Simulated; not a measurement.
# GaP: stress in a strained cell

Aim: deform GaP (equal xy, yz and zx engineering shear strains of -2 %) and compute stress, forces and field gradients with LAPW, PAW and all-electron datasets made for the crystal.

Method: DFT PBE, scalar-relativistic.

### 1 The system as given

Symmetry: F-43m, No. 216, cubic system. Conventional cell: a = 5.451 Å, b = 5.451 Å, c = 5.451 Å, α = 90.00°, β = 90.00°, γ = 90.00°. Around Ga (site symmetry -43m) lie 4 P at 2.36 Å. Around P (site symmetry -43m) lie 4 Ga at 2.36 Å.

As a file:

```
CELL_PARAMETERS angstrom
0.00000 2.72525 2.72525
2.72525 0.00000 2.72525
2.72525 2.72525 0.00000
ATOMIC_POSITIONS crystal
Ga 0.00000 0.00000 0.00000
P 0.75000 0.75000 0.75000
```

Atoms are numbered in the order of the input: Ga1, P2.

### 2 After the deformation

Space group F-43m before, R3m after.

### 3 All-electron LAPW

input.yaml

```yaml
crystal:
  lattice:
    - [-0.054505, 2.6979975, 2.6979975]
    - [2.6979975, -0.054505, 2.6979975]
    - [2.6979975, 2.6979975, -0.054505]
  atoms:
    - { symbol: Ga, position: [0.0, 0.0, 0.0] }
    - { symbol: P, position: [0.75, 0.75, 0.75] }
kpoints:
  mp_grid: { grid: [10, 10, 10] }
  band_path:
    path:
      - [0.0, 0.0, 0.0]
      - [0.5, 0.5, 0.5]
      - [0.2551801333, 0.5, 0.7448198667]
      - [-0.2551801333, 0.2551801333, 0.5]
      - [0.0, 0.0, 0.5]
      - [0.0, 0.0, 0.0]
      - [-0.3775900666, 0.0, 0.3775900666]
      - [0.0, 0.3775900666, 0.6224099334]
      - [0.0, 0.5, 0.5]
    npoints: 5
scf:
  occupations: { method: fermi_dirac, width: 0.05 }
hamiltonian:
  xc: pbe
  pseudopotentials: { kind: all_electron, lapw: { basis_error: 0.0005 } }
output:
  forces: true
  stress: true
  eigenvalues: true
```

Launch:

```bash
> dft run input.yaml --threads 1 --pin off --max-ram 3072MiB --backend cpu --events-out ev --progress --plain --runs-dir out
```

The log of the run, shortened:

```text
LAPW: plane waves up to 9.160 Å⁻¹, error target 5.0e-4 eV per atom; small_component_spin mean_spin; P in spheres of 1.046 Å, 13 of its electrons in bands, Dirac shells []; Ga in spheres of 1.267 Å, 21 of its electrons in bands, Dirac shells []
[...]
Pseudopotentials: kind: all_electron
Pseudopotential: Ga, LAPW, valence charge 21, Koelling and Harmon's equation, gaussian nucleus
Pseudopotential: P, LAPW, valence charge 13, Koelling and Harmon's equation, gaussian nucleus
Functional definition: PBE
[...]
Crystal: 2 atoms, lattice volume = 40.469 Å³
Basis set: ecut = 319.70551076585303 eV, 531 PW (Γ), exchange–correlation at level 2
Bands: 21, of which v1, the nominal top of the filled ones, is band 17 counted from 1 (16 counted from 0)
Symmetry: 6 space group operations
Space group: R3m (ITA 160), of the structure as read, at distance tolerance 3.4e-5 Å
k-points: 116 of 1000 (time reversal used)
[...]
SCF iter   1: F=—  HF=-62209.929355 eV  |F-HF|=—  |Δ(HF+E_count)|=         —  Δρ=3.93e-2  dr2=8.58e-1  ethr=2.52e-3  ⟨swp⟩=2.0  Hψ=16535  notcnv=0
[...]
the basis was enlarged: its passes take 345.7 KiB over the memory plan, 1 of 1 planned eigensolver slots
[...]
SCF iter   7: F=-62209.660731 eV  HF=-62209.660731 eV  |F-HF|=1.97e-8  |Δ(HF+E_count)|=   1.82e-6  Δρ=9.44e-6  dr2=4.52e-8  ethr=2.67e-9  ⟨swp⟩=3.0  Hψ=7079  notcnv=0
[...]
NSCF: frozen V_eff on 41 k-points
SCF converged after 7 iterations
Free energy (F): -62209.660731 eV
[...]
E sigma→0 (E₀):  -62209.660731 eV
Fermi energy:    9.275293 eV
[...]
--- Forces (eV/Å), atoms counted from 1 ---
  atom   1  Ga     0.17741689     0.17741689     0.17741689
  atom   2  P     -0.17736615    -0.17736615    -0.17736615
[...]
--- Stress (GPa, compression-positive) ---
        2.637138       1.911939       1.911939
        1.911939       2.637138       1.911939
        1.911939       1.911939       2.637138
  P = ⅓ Tr σ = 2.6371 GPa (26.371 kbar)
--- Band table (eV; the first three rows and the last of 116) ---
  k-point 0: bands = ["-159.2123", "-134.7981", "-109.6886", "-109.6886", "-109.6843", "-85.5313", "-85.5313", "-85.5262", "-6.0019", "-5.9915", "-5.9915", "-5.8951", "-5.8951", "-3.9638", "8.5044", "8.5044", "8.5818", "10.3281", "12.2803", "12.2803", "12.7590"]
[...]
```

It took 34 s on 1 thread of Intel Xeon Platinum 8488C (Sapphire Rapids), shared host; peak memory 0.47 GiB.

This run gives: pressure 2.64 GPa; gap 1.38 eV, indirect from Γ to T; largest force 0.307 eV/Å.

### 4 PAW on the default files

input.yaml

```yaml
crystal:
  lattice:
    - [-0.054505, 2.6979975, 2.6979975]
    - [2.6979975, -0.054505, 2.6979975]
    - [2.6979975, 2.6979975, -0.054505]
  atoms:
    - { symbol: Ga, position: [0.0, 0.0, 0.0] }
    - { symbol: P, position: [0.75, 0.75, 0.75] }
kpoints:
  mp_grid: { grid: [10, 10, 10] }
scf:
  occupations: { method: fermi_dirac, width: 0.05 }
hamiltonian:
  xc: pbe
  pseudopotentials: { kind: paw }
output:
  forces: true
  stress: true
  eigenvalues: true
  efg: { contact_densities: true }
```

Launch:

```bash
> dft run input.yaml --threads 1 --pin off --max-ram 3072MiB --backend cpu --events-out ev --progress --plain --runs-dir out
```

The log of the run, shortened:

```text
[...]
Pseudopotentials: kind: paw
Pseudopotential: Ga, paw, valence charge 13, recommended cutoff 420 eV (normal)
Pseudopotential: P, paw, valence charge 5, recommended cutoff 420 eV (normal)
[... 1 set-up line as earlier in the session ...]
[...]
Crystal: 2 atoms, lattice volume = 40.469 Å³
Basis set: ecut = 420 eV, 791 PW (Γ), exchange–correlation on 54×54×54 points (8 copies of the dense FFT grid, shifted against one another)
Bands: 13, of which v1, the nominal top of the filled ones, is band 9 counted from 1 (8 counted from 0)
[... 2 set-up lines as earlier in the session ...]
k-points: 116 of 1000 (time reversal used)
[...]
SCF iter   1: F=—  HF=-4539.536330 eV  |F-HF|=—  |Δ(HF+E_count)|=         —  Δρ=1.57e-3  dr2=1.37e-3  ethr=1.77e-3  ⟨swp⟩=6.1  Hψ=9942  notcnv=0
[...]
Fermi energy:    7.830318 eV
[...]
--- Forces (eV/Å), atoms counted from 1 ---
  atom   1  Ga     0.17818164     0.17818164     0.17818164
  atom   2  P     -0.17818574    -0.17818574    -0.17818574
[...]
--- Stress (GPa, compression-positive) ---
        2.660755       1.916625       1.916625
        1.916625       2.660755       1.916625
        1.916625       1.916625       2.660755
  P = ⅓ Tr σ = 2.6608 GPa (26.608 kbar)
--- PAW observables at the nuclei: V_zz in 10²¹ V/m², potentials from the cell's mean, atoms counted from 1 ---
  atom   1  Ga V_zz =    -1.794327   η = 0.0000   by run symmetry: allowed
            electrostatic potential = -4130.245405 V   contact ρ = 187414.904216 e/Å³
  atom   2  P  V_zz =    -0.732026   η = 0.0000   by run symmetry: allowed
            electrostatic potential = -1494.587865 V   contact ρ = 16019.267633 e/Å³
--- Band table (eV; the first three rows and the last of 116) ---
  k-point 0: bands = ["-7.4516", "-7.4414", "-7.4414", "-7.3443", "-7.3443", "-5.4078", "7.0605", "7.0605", "7.1383", "8.8821", "10.8332", "10.8332", "11.3116"]
[...]
```

Wall time 4.9 s (1 thread of Intel Xeon Platinum 8488C (Sapphire Rapids), shared host); peak memory 0.44 GiB.

This run gives: pressure 2.66 GPa; gap on the k mesh 1.38 eV; largest force 0.309 eV/Å; Vzz Ga1 -1.79 (η = 0.00), P2 -0.73 (η = 0.00) (10²¹ V/m²).

### 5 All-electron PAW on datasets made for the crystal

Changes to input.yaml since step 4:

```diff
@@ -14,3 +14,3 @@
   xc: pbe
-  pseudopotentials: { kind: paw }
+  pseudopotentials: { kind: all_electron, datasets: crystal }
 output:
```

Launch:

```bash
> dft run input.yaml --threads 1 --pin off --max-ram 3072MiB --backend cpu --events-out ev --progress --plain --runs-dir out
```

The log of the run, shortened:

```text
[...]
[... 1 set-up line as earlier in the session ...]
Pseudopotential: Ga, paw, valence charge 13, recommended cutoff 260 eV (normal), Koelling and Harmon's equation, gaussian nucleus
Pseudopotential: P, paw, valence charge 5, recommended cutoff 260 eV (normal), Koelling and Harmon's equation, gaussian nucleus
[... 1 set-up line as earlier in the session ...]
[...]
Crystal: 2 atoms, lattice volume = 40.469 Å³
Basis set: ecut = 260 eV, 381 PW (Γ), exchange–correlation on 48×48×48 points (8 copies of the dense FFT grid, shifted against one another)
Bands: 13, of which v1, the nominal top of the filled ones, is band 9 counted from 1 (8 counted from 0)
[... 2 set-up lines as earlier in the session ...]
k-points: 116 of 1000 (time reversal used)
[...]
--- Forces (eV/Å), atoms counted from 1 ---
  atom   1  Ga     0.17752599     0.17752599     0.17752599
  atom   2  P     -0.17751994    -0.17751994    -0.17751994
[...]
--- Stress (GPa, compression-positive) ---
        2.635249       1.912623       1.912623
        1.912623       2.635249       1.912623
        1.912623       1.912623       2.635249
  P = ⅓ Tr σ = 2.6352 GPa (26.352 kbar)
--- PAW observables at the nuclei: V_zz in 10²¹ V/m², potentials from the cell's mean, atoms counted from 1 ---
  atom   1  Ga V_zz =    -1.794645   η = 0.0000   by run symmetry: allowed
            electrostatic potential = -4130.203684 V   contact ρ = 187484.601650 e/Å³
  atom   2  P  V_zz =    -0.733256   η = 0.0000   by run symmetry: allowed
            electrostatic potential = -1494.387730 V   contact ρ = 16032.214050 e/Å³
--- Band table (eV; the first three rows and the last of 116) ---
  k-point 0: bands = ["-6.0017", "-5.9913", "-5.9913", "-5.8950", "-5.8950", "-3.9637", "8.5045", "8.5045", "8.5819", "10.3283", "12.2803"]
[...]
```

It took 12 s on 1 thread of Intel Xeon Platinum 8488C (Sapphire Rapids), shared host; peak memory 0.57 GiB.

Result: pressure 2.64 GPa; gap on the k mesh 1.38 eV; largest force 0.307 eV/Å; Vzz Ga1 -1.79 (η = 0.00), P2 -0.73 (η = 0.00) (10²¹ V/m²).

### 6 Stress and forces compared

Stress (GPa, compression positive):

| method | xx | yy | zz | yz | xz | xy |
| --- | --- | --- | --- | --- | --- | --- |
| LAPW | 2.64 | 2.64 | 2.64 | 1.91 | 1.91 | 1.91 |
| PAW | 2.66 | 2.66 | 2.66 | 1.92 | 1.92 | 1.92 |
| crystal datasets | 2.64 | 2.64 | 2.64 | 1.91 | 1.91 | 1.91 |

Forces (eV/Å):

| atom | LAPW x | LAPW y | LAPW z | PAW x | PAW y | PAW z | crystal datasets x | crystal datasets y | crystal datasets z |
| --- | --- | --- | --- | --- | --- | --- | --- | --- | --- |
| Ga1 | 0.177 | 0.177 | 0.177 | 0.178 | 0.178 | 0.178 | 0.178 | 0.178 | 0.178 |
| P2 | -0.177 | -0.177 | -0.177 | -0.178 | -0.178 | -0.178 | -0.178 | -0.178 | -0.178 |

| method | pressure (GPa) | gap on the k mesh (eV) | largest force (eV/Å) | Vzz Ga1 (10²¹ V/m²) | Vzz P2 (10²¹ V/m²) | SCF cycles, all passes |
| --- | --- | --- | --- | --- | --- | --- |
| LAPW | 2.64 | 1.38 | 0.307 | – | – | 7 |
| PAW | 2.66 | 1.38 | 0.309 | -1.79 | -0.73 | 6 |
| crystal datasets | 2.64 | 1.38 | 0.307 | -1.79 | -0.73 | 8 |

### 7 Results

| quantity | value |
| --- | --- |
| pressure | LAPW 2.64, PAW 2.66, crystal datasets 2.64 GPa |
| largest shear or deviatoric stress (LAPW) | 1.91 GPa |

**Reading.** The largest part of the stress beyond the pressure is 1.91 GPa in size; the atoms are carried along and not relaxed. No run of the undeformed cell stands beside it, so the pressure holds what the given cell had before the change. PAW: stress within 0.02 GPa of LAPW, forces within 1 meV/Å. Crystal datasets: stress within 0.01 GPa of LAPW, forces within 1 meV/Å.
